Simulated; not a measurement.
Ga2AsP (R3m) from a database structure, relaxed with r2SCAN. It is trigonal, R3m (No. 160); conventional cell a = 3.930 Å, c = 19.260 Å, 21.47 Å³ an atom. Ga has 3 P at 2.39 Å and 1 As at 2.45 Å; Ga has 1 P at 2.36 Å and 3 As at 2.42 Å; P has 4 Ga at 2.36–2.39 Å; As has 4 Ga at 2.42–2.45 Å.

```
CELL_PARAMETERS angstrom
1.96493 1.13445 6.41996
-1.96493 1.13445 6.41996
0.00000 -2.26890 6.41996
ATOMIC_POSITIONS crystal
Ga 0.99761 0.99761 0.99761
Ga 0.50246 0.50246 0.50246
P 0.62505 0.62505 0.62505
As 0.12488 0.12488 0.12488
```

3 runs of the program on this cell differ in the functional (and in the settings that go with it). Levels are in eV from each run's valence top; v1 is the last filled band, c1 the first empty one.

Run A, mean stress -2.6 GPa (compression positive):

| point | v5 | v3 | v1 | c1 | c2 | c3 |
| --- | --- | --- | --- | --- | --- | --- |
| Γ | -1.29 | -0.10 | 0.00 | 0.80 | 1.09 | 3.60 |
| T | -4.00 | -1.04 | -0.46 | 1.33 | 1.77 | 4.27 |
| H₂ | -6.50 | -3.76 | -2.13 | 2.32 | 2.51 | 5.00 |
| L | -6.26 | -3.29 | -1.90 | 1.90 | 2.36 | 4.58 |
| S₀ | -6.49 | -3.67 | -2.10 | 2.08 | 3.44 | 4.17 |
| F | -6.74 | -2.78 | -1.18 | 1.03 | 1.34 | 1.57 |

Run B, mean stress +2.6 GPa (compression positive):

| point | v5 | v3 | v1 | c1 | c2 | c3 |
| --- | --- | --- | --- | --- | --- | --- |
| Γ | -1.30 | -0.11 | 0.00 | 1.00 | 1.26 | 3.67 |
| T | -3.95 | -1.06 | -0.45 | 1.47 | 1.94 | 4.34 |
| H₂ | -6.44 | -3.72 | -2.12 | 2.44 | 2.62 | 5.09 |
| L | -6.20 | -3.25 | -1.89 | 2.02 | 2.48 | 4.68 |
| S₀ | -6.43 | -3.63 | -2.09 | 2.20 | 3.54 | 4.28 |
| F | -6.68 | -2.77 | -1.18 | 1.19 | 1.47 | 1.69 |

Run C, mean stress 0.0 GPa (compression positive):

| point | v5 | v3 | v1 | c1 | c2 | c3 |
| --- | --- | --- | --- | --- | --- | --- |
| Γ | -1.34 | -0.11 | 0.00 | 1.46 | 1.68 | 3.97 |
| T | -4.02 | -1.09 | -0.47 | 1.84 | 2.34 | 4.67 |
| H₂ | -6.61 | -3.83 | -2.20 | 2.76 | 2.94 | 5.54 |
| L | -6.36 | -3.34 | -1.96 | 2.32 | 2.80 | 5.08 |
| S₀ | -6.60 | -3.74 | -2.17 | 2.51 | 3.91 | 4.65 |
| F | -6.87 | -2.88 | -1.22 | 1.54 | 1.74 | 1.99 |

**Question.** Match the runs to LDA, PBE, r2SCAN.

**Answer.** A is LDA, B is PBE, C is r2SCAN. In order of the gap: LDA 0.80, PBE 1.00, r2SCAN 1.46 eV. The stress vanishes for r2SCAN, which relaxed the cell.

Calculated for a static, non-magnetic cell.

Spin-orbit coupling is left out.

Wall time of the runs with 4 atoms in the input: LDA single point, 8.7 s; PBE band structure, 9.7 s; r2SCAN single point, 22 s; PBE relaxation, 26 s; r2SCAN relaxation, 80 s. They ran on 2 threads of Arm Neoverse V2. Launch command: `dft run input.yaml --threads 2 --pin off --max-ram 2211MiB --backend cpu --events-out ev --progress --plain --runs-dir out`. This isn't a like-for-like benchmark. The hosts were shared with other jobs. The program was a development build.
